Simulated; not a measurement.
GeS with oxygen replacing S: Gradients around a point defect

Defect: oxygen replacing S, neutral cell, 48 atoms; a supercell of GeS (space group Pnma) built from a computed structure from the Materials Project (it need not be an observed phase), with the ions relaxed around the defect (PBE).

```cif
data_Ge24S23O
_symmetry_space_group_name_H-M 'Pm'
_symmetry_Int_Tables_number 6
_cell_length_a 9.0463
_cell_length_b 10.8094
_cell_length_c 10.7808
_cell_angle_alpha 90.000
_cell_angle_beta 90.000
_cell_angle_gamma 90.000
loop_
_atom_site_label
_atom_site_type_symbol
_atom_site_symmetry_multiplicity
_atom_site_Wyckoff_symbol
_atom_site_fract_x
_atom_site_fract_y
_atom_site_fract_z
Ge1 Ge 1 b 0.1987 0.5000 0.8626
Ge2 Ge 1 b 0.6832 0.5000 0.8772
Ge3 Ge 2 c 0.1793 0.1665 0.8719
Ge4 Ge 2 c 0.6834 0.1659 0.8715
Ge7 Ge 2 c 0.3180 0.3336 0.1262
Ge8 Ge 2 c 0.8185 0.3326 0.1242
Ge9 Ge 1 a 0.3177 0.0000 0.1271
Ge10 Ge 1 a 0.8184 0.0000 0.1252
Ge13 Ge 2 c 0.4136 0.3561 0.6367
Ge14 Ge 2 c 0.9280 0.3349 0.6210
Ge15 Ge 1 a 0.4305 0.0000 0.6236
Ge16 Ge 1 a 0.9310 0.0000 0.6236
Ge19 Ge 1 b 0.0625 0.5000 0.3687
Ge20 Ge 1 b 0.5691 0.5000 0.3734
Ge21 Ge 2 c 0.0678 0.1670 0.3744
Ge22 Ge 2 c 0.5685 0.1676 0.3744
O O 1 b 0.2852 0.5000 0.6904
S26 S 1 b 0.7477 0.5000 0.6543
S27 S 2 c 0.2512 0.1707 0.6535
S28 S 2 c 0.7510 0.1678 0.6505
S31 S 2 c 0.2453 0.3349 0.3476
S32 S 2 c 0.7495 0.3336 0.3454
S33 S 1 a 0.2476 0.0000 0.3480
S34 S 1 a 0.7461 0.0000 0.3465
S37 S 2 c 0.0094 0.3375 0.8387
S38 S 2 c 0.5034 0.3328 0.8514
S39 S 1 a 0.9983 0.0000 0.8445
S40 S 1 a 0.5034 0.0000 0.8440
S43 S 1 b 0.4980 0.5000 0.1528
S44 S 1 b 0.9976 0.5000 0.1487
S45 S 2 c 0.4973 0.1669 0.1545
S46 S 2 c 0.9983 0.1664 0.1528
```

One atom of each set is listed; the run and its k-mesh use a cell of 48 atoms with edges of 10.78, 10.81, 9.05 Å.

All values are calculated (DFT, PBE, plane waves and PAW, scalar-relativistic, 420 eV cutoff, Γ-centred 2×2×2 k-points, Fermi–Dirac smearing 0.01 eV), not measured.

Conventions: |V_zz| ≥ |V_yy| ≥ |V_xx|, η = (V_xx − V_yy)/V_zz, C_Q = eQV_zz/h.

Moments used: Q(17O) = -25.58 mb; Q(73Ge) = -196.0 mb; Q(33S) = -69.40 mb.

The last gradient column comes from a run on the pure host: its own cell of 8 atoms at the same lattice, PBE, 3×9×7 k-points, ions relaxed with PBE. Small differences can come from the two k-meshes.

**Question.** List the sites by distance from the defect with their parameters.

**Answer.** The run is not spin-polarised.

```tsv
site	atoms alike	distance (Å)	to the next image (Å)	V_zz (10²¹ V/m²)	η	C_Q (MHz)	V_zz (η) in the pure host
O	1	0.00	9.05	-8.53	0.01	5.27	S -5.97 (0.15)
Ge1	1	2.01	8.47	-7.90	0.17	37.5	-7.84 (0.30)
Ge13	2	2.03	8.06	-8.55	0.42	40.5	-7.84 (0.30)
S38	2	3.19	7.50	-6.32	0.18	10.6	-5.97 (0.15)
S37	2	3.45	6.97	-6.48	0.33	10.9	-5.97 (0.15)
S27	2	3.60	7.27	-6.37	0.27	10.7	-5.97 (0.15)
Ge14	2	3.77	6.13	-8.19	0.24	38.8	-7.84 (0.30)
Ge19	1	4.01	7.59	-8.00	0.14	37.9	-7.84 (0.30)
S31	2	4.12	7.32	-5.97	0.16	10.0	-5.97 (0.15)
Ge2	1	4.13	5.81	-7.86	0.34	37.2	-7.84 (0.30)
S26	1	4.20	4.88	-6.02	0.30	10.1	-5.97 (0.15)
Ge3	2	4.21	7.53	-8.13	0.23	38.5	-7.84 (0.30)
S34	1	7.77	7.77	-6.41	0.12	10.8	-5.97 (0.15)
Ge10	1	8.31	8.31	-7.85	0.33	37.2	-7.84 (0.30)
```

The nearest sites are listed, then the nearest (where missing) and the farthest of each element: 14 of 32 sites, with |V_zz| up to 8.14 on the others.

Against the pure host, among the host's own atoms, the gradient tensor moves most on Ge13 at 2.03 Å, by 4.26 along its most changed direction (V_zz from -7.84 to -8.55); on Ge10, the farthest listed (8.31 Å), it moves by 0.20.

The impurity has 3 Ge at 2.01–2.03 Å. It stands 0.5 Å off the host's site.

The defect repeats with the cell of 48 atoms, so it feels its images. S34 and Ge10 lie about as near to a second image as to the first, so V_zz and η there (zeros too) aren't those beside a lone defect. The relaxation keeps the site symmetry m of the start, so the impurity can move only within its mirror plane; a start off the site could end lower.

Of two timed runs behind this (inputs of 8 to 48 atoms), the shorter took 3 min of wall time and the longer 6.3 min, on 1 to 4 threads of Arm Neoverse N1 or Arm Neoverse V2. Launch command of the longer: `dft run input.yaml --threads 4 --pin off --max-ram 8192MiB --backend cpu --events-out ev --progress --plain --runs-dir out`. The machines were shared, so the times are rough. The program was a development build.
